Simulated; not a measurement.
# How Co2Ge stores the work of compression

Theory: DFT PBEsol, scalar-relativistic, plane waves, PAW. Run with 420 eV cutoff, 12×12×8 k-mesh, Gaussian smearing of 0.10 eV, no spin polarisation.

Starting point, cell and atoms relaxed:

```yaml
crystal:
  lattice:
    - [3.94742, 0.00000, 0.00000]
    - [-1.97371, 3.41856, 0.00000]
    - [0.00000, 0.00000, 4.93151]
  atoms:
    - { symbol: Co, position: [0.66667, 0.33333, 0.25000] }
    - { symbol: Co, position: [0.00000, 0.00000, 0.50000] }
    - { symbol: Co, position: [0.00000, 0.00000, 0.00000] }
    - { symbol: Co, position: [0.33333, 0.66667, 0.75000] }
    - { symbol: Ge, position: [0.33333, 0.66667, 0.25000] }
    - { symbol: Ge, position: [0.66667, 0.33333, 0.75000] }
```

Cell and atoms were relaxed at each target pressure within the start's symmetry (P6_3/mmc), at zero temperature; other phases can be more stable under pressure. H = E + PV with P the target; E is the free energy at the smearing used, whose derivative the pressure is, per atom and counted from zero pressure. Spin polarisation was left out, and a magnetic state may lie lower.

| P (GPa) | V (Å³/atom) | E − E0 (meV) | H − H0 (meV) |
| --- | --- | --- | --- |
| 0 | 11.091 | 0.0 | 0.0 |
| 3 | 10.949 | 1.3 | 206.4 |
| 8 | 10.739 | 8.5 | 544.7 |
| 15 | 10.476 | 27.2 | 1008.1 |
| 30 | 10.011 | 91.7 | 1966.2 |
| 60 | 9.323 | 281.1 | 3772.3 |

**Question.** Thermodynamics gives dH/dP = V along a relaxed path. Integrate V over P by the trapezoid rule and compare with the computed enthalpies.

**Answer.** With 1 eV/Å³ = 160.22 GPa, each step adds the mean volume times ΔP / 160.22:
| P (GPa) | ∫V dP (meV) | H − H0 (meV) | difference (meV) |
| --- | --- | --- | --- |
| 3 | 206.3 | 206.4 | 0.0 |
| 8 | 544.8 | 544.7 | 0.0 |
| 15 | 1008.2 | 1008.1 | 0.1 |
| 30 | 1967.2 | 1966.2 | 1.1 |
| 60 | 3777.3 | 3772.3 | 5.0 |

V(P) curves upward, so the trapezoid rule runs high; integrating a smooth curve through the same points puts that excess at about 5.1 meV at 60 GPa, against the 5.0 meV found.

**Question.** At 60 GPa, how much of the enthalpy change is stored energy and how much is the PV term?

**Answer.** E rises by 281 meV/atom and PV is 60 × 9.323 / 160.22 = 3491 meV/atom, so PV makes 93 % of ΔH. So between rival structures at high pressure a small difference in volume can outweigh the difference in energy: 1 % of this volume is worth 34.9 meV/atom at this pressure.

**Question.** What bulk modulus do the lowest pressures give, and how is the compression shared among the axes?

**Answer.** From the pressures that the runs reached, -2.98 GPa (11.241 Å³) and 3.06 GPa (10.949 Å³), B = −ΔP/Δln V = 6.04 / 0.0263 = 230 GPa, a mean over that range. The linear compressibilities −Δln(length)/ΔP are 1.32 along a, 1.32 along b, 1.72 along c (in TPa⁻¹). With fixed angles they add up to 1/B: 4.35 against 4.35. Softest: c, at 39 % of the volume change per axis.

Run times: 7 of the runs behind this (inputs of 6 atoms) took 2.5 to 2.8 min of wall time each (median 2.6 min), on one thread of Arm Neoverse N1. Among them: PBEsol cell relaxation, 2.8 min. Launch command: `dft run input.yaml --threads 1 --pin off --max-ram 2560MiB --backend cpu --events-out ev --progress --plain --runs-dir out`. The hosts were shared, and the program was a development build.
